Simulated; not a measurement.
A plane-wave DFT run (scalar-relativistic PAW potentials unless the input names others): input and command.

```yaml
crystal:
  lattice:
    - [0.0, 2.9305, 2.9305]
    - [2.9305, 0.0, 2.9305]
    - [2.9305, 2.9305, 0.0]
  atoms:
    - { symbol: In, position: [0.0, 0.0, 0.0] }
    - { symbol: P, position: [0.6988141955, 0.6988141955, 0.8011858045] }
basis:
  ecutwfc: 500
kpoints:
  mp_grid: { grid: [8, 8, 8] }
hamiltonian:
  xc: r2scan
  dispersion: d3bjatm
scf:
  occupations: { method: gaussian, width: 0.05 }
output:
  forces: true
  eigenvalues: true
  stress: true
```

```bash
dft run input.yaml --threads 1 --pin off --max-ram 2560MiB --backend cpu --events-out ev --progress --plain --runs-dir out
```

Abridged log:
```
Pseudopotentials: kind: paw
Pseudopotential: In, paw, valence charge 13, recommended cutoff 500 eV (meta_gga)
Pseudopotential: P, paw, valence charge 5, recommended cutoff 500 eV (meta_gga)
Functional definition: r2SCAN
Crystal: 2 atoms, lattice volume = 50.333 Å³
Basis set: ecut = 500 eV, 1243 PW (Γ), exchange–correlation on 128×128×128 points (64 copies of the dense FFT grid, shifted against one another)
Bands: 13, of which v1, the nominal top of the filled ones, is band 9 counted from 1 (8 counted from 0)
Symmetry: 4 space group operations
Space group: Imm2 (ITA 44), of the structure as read, at distance tolerance 3.7e-5 Å
k-points: 95 of 512 (time reversal used)
Initial density: superposition of atomic densities (neutral atoms: chi_scale 0, normalization atom), corrected by the library's trained network
Initial wavefunctions: pseudopotential atomic-orbital guess
Functional: x = r2scan, c = r2scan; τ floored in thin density (d = 2e-4 eV/Å³)
SCF iter   1: F=—  HF=-6371.630328 eV  |F-HF|=—  |Δ(HF+E_count)|=         —  Δρ=6.48e-3  dr2=1.51e-2  dr2_τ=1.26e-2  ethr=1.77e-3  ⟨swp⟩=6.1  Hψ=8265  notcnv=0
SCF iter   2: F=—  HF=-6371.639285 eV  |F-HF|=—  |Δ(HF+E_count)|=   8.96e-3  Δρ=1.92e-3  dr2=1.66e-3  dr2_τ=8.92e-5  ethr=8.41e-5  ⟨swp⟩=2.5  Hψ=3288  notcnv=0
SCF iter   3: F=—  HF=-6371.639450 eV  |F-HF|=—  |Δ(HF+E_count)|=   1.65e-4  Δρ=1.04e-3  dr2=3.03e-4  dr2_τ=1.06e-5  ethr=9.22e-6  ⟨swp⟩=2.7  Hψ=1845  notcnv=0
SCF iter   4: F=—  HF=-6371.639545 eV  |F-HF|=—  |Δ(HF+E_count)|=   9.51e-5  Δρ=9.72e-5  dr2=5.15e-6  dr2_τ=8.12e-7  ethr=1.68e-6  ⟨swp⟩=2.5  Hψ=1895  notcnv=0
SCF iter   5: F=—  HF=-6371.639545 eV  |F-HF|=—  |Δ(HF+E_count)|=   5.61e-8  Δρ=2.39e-5  dr2=1.45e-7  dr2_τ=2.01e-8  ethr=2.86e-8  ⟨swp⟩=2.1  Hψ=2105  notcnv=0
SCF iter   6: F=-6371.639545 eV  HF=-6371.639545 eV  |F-HF|=1.19e-8  |Δ(HF+E_count)|=   8.91e-8  Δρ=5.64e-6  dr2=8.62e-9  dr2_τ=6.35e-10  ethr=5.56e-10  ⟨swp⟩=7.1  Hψ=6620  notcnv=0
SCF 1 converged in 6 iterations: F = -6371.639545 eV  dr2 = 8.62e-9
SCF converged after 6 iterations
Free energy (F): -6371.639545 eV
Harris-Foulkes:  -6371.639545 eV  (|F-HF|=1.19e-8)
Internal energy: -6371.639545 eV  (E = F + TS)
E sigma→0 (E₀):  -6371.639545 eV
Fermi energy:    7.591385 eV
  E_disp       = -0.270914  (pairwise vdW)
--- Forces (eV/Å), atoms counted from 1 ---
  atom   1  In     0.00000000     0.00000000    -2.33827181
  atom   2  P      0.00000000     0.00000000     2.33823376
--- Stress (GPa, compression-positive) ---
        4.310489      -8.368348       0.000000
       -8.368348       4.310489       0.000000
        0.000000       0.000000       0.901903
  P = ⅓ Tr σ = 3.1743 GPa (31.743 kbar)
```

Apart from outputs and empty bands, the input differs from a reference run on usual settings in hamiltonian.dispersion: not typed → "d3bjatm". The reference, at the same geometry (not necessarily relaxed), gave pressure 3.95 GPa, largest force 2.338 eV/Å, gap on the mesh 0.86 eV. This run converged in 6 SCF iterations (reference: 6) with an energy at zero smearing 135 meV/atom below the reference's (the Hamiltonian itself differs), pressure 3.17 GPa, largest force 2.338 eV/Å, gap on the mesh 0.86 eV.

Time: 17 s on 1 thread of Intel(R) Xeon(R) Processor @ 2.70GHz (shared host), peak memory 0.56 GiB.